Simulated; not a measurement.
The system is Ga2AsP.

```xyz
4
Lattice="1.9651 1.1346 6.4173 -1.9651 1.1346 6.4173 0.0000 -2.2691 6.4173" Properties=species:S:1:pos:R:3 pbc="T T T"
As    0.0000    0.0000   16.8466
Ga    0.0000    0.0000    9.5779
Ga    0.0000    0.0000    0.0471
P     0.0000    0.0000    7.2190
```

The cell comes from a database or a generator and needn't be the stable form of this composition.

| Quantity | Value |
| --- | --- |
| Program | unnamed code |
| Task | single point |
| Functional | PBE |
| Potentials or basis | all-electron LAPW, scalar-relativistic |
| Cutoff | 324 eV (chosen from the basis error) |
| Basis error allowed | 0.001 eV/atom |
| k mesh | 8 × 8 × 8 |
| Occupations | fermi-dirac, width 0.05 eV |
| Spin | no spin polarisation |

On this cell: pressure 2.6 GPa; largest force 0.037 eV/Å; band gap on the k mesh 1.00 eV, direct.

The same run follows on a disturbed copy (atoms moved at random, drawn with an rms of 0.05 Å):

```
As Ga P
1.0
     1.96511    1.13456    6.41726
    -1.96511    1.13456    6.41726
     0.00000   -2.26911    6.41726
As Ga P
1 2 1
Direct
  0.87177 0.88306 0.86988
  0.50048 0.48810 0.50169
  0.99157 0.01256 0.00958
  0.36914 0.37405 0.38261
```

Q: What does the disturbed cell give?

A: The energy moves by +7.9 meV/atom; pressure 2.8 GPa; largest force 0.649 eV/Å; band gap on the k mesh 0.78 eV, direct.

Forces in eV/Å, atoms in the order of the input:
```
As   0.472 -0.363  0.259
Ga  -0.478  0.330  0.206
Ga   0.278 -0.046 -0.419
P   -0.272  0.079 -0.046
```

Stress tensor (GPa, compression positive):
```
 3.26 -0.30  0.30
-0.30  2.49 -0.30
 0.30 -0.30  2.51
```

A k mesh can miss the band edges.

Of two timed runs behind this (PBE single point; inputs of 4 atoms), the shorter needed 87 s of wall time and the longer 6.6 min, on 2 threads of Intel Xeon Platinum 8259CL (Skylake/Cascade Lake). Launch command: `dft run input.yaml --threads 2 --pin off --max-ram 6144MiB --backend cpu --events-out ev --progress --plain --runs-dir out`. The hosts were shared, so the times are rough. The program was a development build.
